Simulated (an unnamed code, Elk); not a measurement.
Bands of TiNi

```xyz
2
Lattice="2.9881 0.0000 0.0000 0.0000 2.9881 0.0000 0.0000 0.0000 2.9881" Properties=species:S:1:pos:R:3 pbc="T T T"
Ti    1.4940    1.4940    1.4940
Ni    0.0000    0.0000    0.0000
```

Atom numbers follow the list: Ti1, Ni2.

The cell is the one relaxed in the Materials Project (mp-571), not relaxed further here; entries there can be hypothetical.

Spin polarisation is left out, and whether a magnetic state lies lower isn't shown here.

Computed with DFT, PBE, all-electron APW+lo, Dirac cores, scalar-relativistic bands (Elk 11.2.3 with local patches).

Settings: a Γ-centred 10×10×10 k mesh, Fermi–Dirac smearing of 0.0816 eV, R·Kmax = 8 on the mean sphere radius, lmax = 10, no spin polarisation; the unnamed code's LAPW agrees with Elk's plain run of this crystal in finding no gap (where the two part, Elk's levels and gaps are left out).

Points in fractions of the reciprocal vectors of this cell: Γ (0, 0, 0), X (0, 0.5, 0), M (0.5, 0.5, 0), R (0.5, 0.5, 0.5). The path joins them by straight lines in the order Γ–X–M–Γ–R–X–R–M; legs that retrace an earlier one aren't tabulated. Energies are in eV from the Fermi level.

Q: Is there a gap?

A: none: bands cross the Fermi level, a metal.

Q: List the levels between -8 and 6 eV at the symmetry points.

A: 
Γ: -7.86, -3.91 (×2), -1.99 (×3), 0.45 (×2), 2.60 (×3)
X: -4.34, -3.86, -2.76, -2.09 (×2), -1.67, -0.74, -0.60, 0.64 (×2), 2.25, 3.83
M: -4.54, -3.93, -2.76 (×2), -1.27, -0.74, 0.44 (×2), 0.92, 2.31 (×2), 3.07
R: -2.83 (×3), -2.18 (×3), -1.25 (×2), 3.14 (×2)

Wall-clock with 2 atoms in the input: unnamed code, 31 s, on one thread (processor not recorded). The unnamed code was a development build.
